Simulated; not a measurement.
SrCo2As2:

```
Sr As Co
1.0
    -1.99076    1.99076    5.72436
     1.99076   -1.99076    5.72436
     1.99076    1.99076   -5.72436
Sr As Co
1 2 2
Direct
  0.00000 0.00000 0.00000
  0.64865 0.64865 0.00000
  0.35135 0.35135 0.00000
  0.25000 0.75000 0.50000
  0.75000 0.25000 0.50000
```

The cell is a database's computed one.

* Program: an electronic-structure code
* Task: relaxation of cell and atoms
* Functional: revPBE
* Dispersion: D4
* Potentials or basis: built-in PAW
* Cutoff: 420 eV (not typed: the program's choice for these potentials)
* k mesh: 9 × 9 × 9
* Occupations: fermi-dirac, width 0.05 eV
* Spin: collinear spin, ferromagnetic start
* Starting moments: [0.0, 0.0, 0.0, 2.0, 2.0] μB

At the start: volume 18.15 Å³/atom.

Q: Where does the relaxation end?

A: It ends after 8 steps and the volume is 17.60 Å³/atom (-3.0 %); space group I4/mmm (No. 139, to 0.05 Å); moment 0.90 μB per cell.

The path:
| step | energy change (eV) | largest force (eV/Å) | volume (Å³) |
| --- | --- | --- | --- |
| 1 | 0.0000 | 0.6187 | 90.75 |
| 2 | -0.0482 | 0.0428 | 86.43 |
| 3 | -0.0537 | 0.0510 | 87.70 |
| 4 | -0.0547 | 0.0213 | 87.92 |
| 5 | -0.0557 | 0.0174 | 88.11 |
| 6 | -0.0558 | 0.0325 | 87.98 |
| 7 | -0.0559 | 0.0004 | 88.02 |
| 8 | -0.0551 | 0.0004 | 88.02 |

Final structure:
```yaml
crystal:
  lattice:
    - [-1.95763, 1.95763, 5.74202]
    - [1.95763, -1.95763, 5.74202]
    - [1.95763, 1.95763, -5.74202]
  atoms:
    - { symbol: Sr, position: [0.00000, 0.00000, 0.00000] }
    - { symbol: As, position: [0.64249, 0.64249, 0.00000] }
    - { symbol: As, position: [0.35751, 0.35751, 0.00000] }
    - { symbol: Co, position: [0.25000, 0.75000, 0.50000] }
    - { symbol: Co, position: [0.75000, 0.25000, 0.50000] }
```

Caveat: the plane-wave basis is chosen anew once the cell has moved, so the energies of steps on either side of that aren't comparable; the PAW data sets come from PBE, with cores solved anew for the run's functional, which leaves a small shift of forces and pressure.

The revPBE+D4 cell relaxation behind this (5 atoms in its input) took 83 s of wall time on 2 threads of Intel Xeon 6975P-C (Granite Rapids), with a peak memory of 0.79 GiB. Launch command: `dft run input.yaml --threads 2 --pin off --max-ram 5632MiB --backend cpu --events-out ev --progress --plain --runs-dir out`. The host was shared with other jobs. The program was a development build.
